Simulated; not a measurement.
**Al294Cl294O294, 882 atoms: one timed run**

To be measured: the time of a single point at PBE on Al294Cl294O294.

Program: an electronic-structure code (single point, PBE, PAW support functions). Each run is timed once from launch to exit, start-up included.

## (1) The job

The cell holds 882 atoms in 13246 Å³, 7×7×3 copies of a database cell, with the atoms displaced at random so that no symmetry is left.

## (2) Baseline

The input, input.yaml:

```yaml
crystal:
  lattice:
    - [21.990080, 0.000000, 0.000000]
    - [0.000000, 25.333161, 0.000000]
    - [0.000000, 0.000000, 23.777961]
  atoms:
    - { symbol: Al, position: [0.074133, 0.002228, 0.298365] }
    - { symbol: Al, position: [0.000543, 0.072043, 0.032713] }
    - { symbol: Cl, position: [-0.001328, -0.001267, 0.229393] }
    - { symbol: Cl, position: [0.072985, 0.067192, 0.102709] }
    - { symbol: O, position: [0.076945, 0.071773, 0.317868] }
    - { symbol: O, position: [0.000065, -0.000210, 0.017330] }
    - { symbol: Al, position: [0.074162, -0.001012, 0.632265] }
    - { symbol: Al, position: [-0.003033, 0.070839, 0.367522] }
    - { symbol: Cl, position: [-0.000955, 0.000426, 0.561129] }
    - { symbol: Cl, position: [0.072002, 0.073165, 0.436685] }
    - { symbol: O, position: [0.070618, 0.072082, 0.647449] }
    - { symbol: O, position: [0.000398, -0.000718, 0.349781] }
# [... 866 more atoms ...]
    - { symbol: Cl, position: [0.862219, 0.859415, 0.895336] }
    - { symbol: Cl, position: [0.929251, 0.930789, 0.771243] }
    - { symbol: O, position: [0.928566, 0.927815, 0.981796] }
    - { symbol: O, position: [0.856002, 0.856155, 0.678726] }
kpoints:
  mp_grid: { grid: [1, 1, 1] }
hamiltonian:
  xc: pbe
scf:
  occupations: { method: fixed }
  eigensolver: { kind: { support_functions: { accuracy: medium } } }
output: { forces: true }
```

Started as:

```bash
> taskset -c 8-63 dft run input.yaml --threads 56 --backend cpu --max-ram 64GiB --events-out ev --progress --plain --runs-dir out
```

The log of the run (excerpt; [...] marks lines left out):

```text
Warning: scf.eigensolver.kind.support_functions: disabling space-group detection — the functions' gradient is summed over unrotated k-points, so no spatial operation reduces the k-mesh or symmetrises the density; time r
Warning: basis.ecutwfc = 464 eV, auto-derived: no grid that the accuracy of the support functions lays serves the files at the lower one that their records recommend; a deck with other species or settings can derive ano
settings of this run that can trade accuracy for cost: scf.eigensolver.kind.support_functions. Do not mix this run's numbers with those of runs without the same settings; the input reference describes each key
[...]
Pseudopotentials: kind: paw
Pseudopotential: Al, paw, valence charge 3, recommended cutoff 420 eV (normal), Al.paw
Pseudopotential: Cl, paw, valence charge 7, recommended cutoff 420 eV (normal), Cl.paw
Pseudopotential: O, paw, valence charge 6, recommended cutoff 420 eV (normal), O.paw
Functional definition: PBE
[...]
Crystal: 882 atoms, lattice volume = 13246.185 Å³
Basis set: ecut = 464 eV, 300487 PW (Γ), exchange–correlation on 320×360×360 points (8 copies of the dense FFT grid, shifted against one another)
Bands: 2823, of which v1, the nominal top of the filled ones, is band 2352 counted from 1 (2351 counted from 0)
Symmetry: 1 space group operations
k-points: 1
[...]
Eigensolver: Support functions (medium, 120×144×144 points, laid for a spacing of at most 0.183426 Å, radius 3.625233 Å, up to 3.695215 Å in less dense regions, 2 species' potentials softened for the grid, 3 wholly corrected for its errors in the mean over pos
[...]
SCF iter   1: F=—  HF=-643387.302640 eV  |F-HF|=—  |Δ(HF+E_count)|=         —  Δρ=8.70e-2  dr2=1.04e3  ethr=1.00e-1
[...]
SCF iter  13: F=-643524.197789 eV  HF=-643524.197789 eV  |F-HF|=4.43e-7  |Δ(HF+E_count)|=   2.67e-6  Δρ=2.63e-6  dr2=1.35e-6  ethr=1.72e-10
[...]
SCF converged after 13 iterations
Stability not checked: this state was not tested for a lower state beside it, because the mixer in use, unlike msr1, does not test its closes by its own steps (another_mixer; see scf.mixing.algorithm and scf.lower_state_search)
Free energy (F): -643525.137790 eV
[...]
E sigma→0 (E₀):  -643525.137790 eV
Fermi energy:    3.973406 eV
[...]
--- Forces (eV/Å), atoms counted from 1 ---
  atom   1  Al    -0.66539309    -0.84870011    -0.21357976
  atom   2  Al    -0.51342265    -0.71457101     0.40105205
  atom   3  Cl     0.04575013     0.11296870     0.04636220
  atom   4  Cl    -0.49693123     0.37081935     0.60795344
  atom   5  O     -1.17160721    -0.35226075    -0.33007340
  atom   6  O      0.14100109    -0.08231146    -0.63027703
  atom   7  Al    -1.18669405     0.65300986     0.15633069
  atom   8  Al     0.37831888     0.58727682     0.52430386
[...]
--- Band table (eV) ---
  k-point 0: bands = ["-15.7610", "-15.6333", "-15.6137", "-15.5759", "-15.5661", "-15.4979", "-15.4890", "-15.4605", "-15.4515", "-15.4393", "-15.4231", "-15.3673", "-15.3384", "-15.3375", "-15.3147", "-15.2860", "-15.2844", "-15.2471", "-15.2219", "-15.2062"
  guard bands above this table: 409 of the run's 2823 bands (output.publish_guard_bands: true publishes all)
settings of this run that can trade accuracy for cost: scf.eigensolver.kind.support_functions. Do not mix this run's numbers with those of runs without the same settings; the input reference describes each key
```

Wall time 5.9 min, CPU time 3.9 h, peak memory 22 GiB, 13 SCF iterations in all (56 threads).

Size of the job: 1 k-point, 300487 plane waves, 2823 bands, 4704 valence electrons, 1 symmetry operation.

Where the time went (the program's own counters):

```csv
phase,seconds,share of the wall time
diag,290,81 %
density,8.9,3 %
potential,6.5,2 %
forces,1.3,0 %
mixing,0.38,0 %
```

## (3) Outcome

| quantity | value |
| --- | --- |
| reference | 5.9 min on 56 threads |

In words: CPU time over wall time is 40, for 56 threads. In the reference run the eigensolver takes 81 % of the time. The figures hold for this build, input and host.

Hardware used: 56 threads of Arm Neoverse N1. The program was a development build.
